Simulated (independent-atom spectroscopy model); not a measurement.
LuAu: electron backscattering and penetration

Material: LuAu, density 14.471 g/cm³ (from a cell in the Crystallography Open Database). Monte Carlo simulation with 6000 electron tracks, free-atom Dirac elastic cross sections and the Joy-Luo stopping power; no straggling, secondaries or channelling.

Input settings:

```yaml
task: "sem"
elements: ["Lu", "Au"]
counts: [1, 1]
density: 14.471   # g/cm^3
beam_energy: [7, 15, 50]   # keV
tilt: 30   # deg
```

Beam tilt 30° from the normal.

| beam (keV) | backscatter coefficient | mean exit energy / beam energy | depth holding 99 % of tracks (nm) | median deposition depth (nm) | radius holding 90 % of exits (nm) |
| --- | --- | --- | --- | --- | --- |
| 7 | 0.49 | 0.77 | 140 | 38 | 69 |
| 15 | 0.50 | 0.78 | 430 | 120 | 230 |
| 50 | 0.53 | 0.80 | 2800 | 800 | 1500 |

Run: 1.8 s of CPU time on 1 thread of Intel(R) Xeon(R) Processor @ 2.60GHz (shared host), peak memory 0.87 GiB.
